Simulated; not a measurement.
**Quadrupolar parameters in Ta₂C**

The cell is a COD entry, its atoms then relaxed with PBE in this cell.

```
Ta C
1.0
     3.10590    0.00000    0.00000
    -1.55295    2.68979    0.00000
     0.00000    0.00000    4.94640
Ta C
2 1
Direct
  0.33333 0.66667 0.25331
  0.66667 0.33333 0.74669
  0.00000 0.00000 0.00000
```

Sites (sets of like atoms) are named by element and the number of their first atom in this list.

Level of theory: DFT, PBE, plane waves and PAW (field gradients read without the response of the frozen cores, which leaves them typically 4 to 6 % off), scalar-relativistic, 420 eV cutoff, Γ-centred 10×10×6 k-points, Fermi–Dirac smearing 0.05 eV.

V_zz is the principal component of the electric field gradient with the largest magnitude, η = (V_xx − V_yy)/V_zz and C_Q = eQV_zz/h.

¹⁸¹Ta: I = 7/2, Q = 3170 mb. Quadrupole moments are those of Pyykkö's year-2017 table.

```csv
site,atoms (order as listed),first shell,V_zz (10²¹ V/m²),η,C_Q (MHz)
Ta,"1, 2",3 C at 2.19 Å,-7.55,0.00,-579
C,3,6 Ta at 2.19 Å,<0.005,–,–
```

An axis of threefold or higher order runs through Ta, so V_zz lies along it and η is zero.

C has no stable isotope with a ground-state quadrupole moment in the table, so no C_Q is given.

With no gap above 0.1 eV, as in a metal, the gradients converge slowly in k; expect changes of a tenth or more on a denser mesh. Without spin–orbit coupling the gradients at and beside Ta can be off by some per cent, at some sites by more.

The relaxation (3 steps) took 4.7 s of wall time (4.6 s of CPU time) and 0.42 GiB at its peak, on 1 thread of AMD EPYC 9R14 (Zen 4) (x86_64; 16 cores open to the job, memory cap 3.0 GiB, no GPU), a shared host with a load of 0.2 a core.
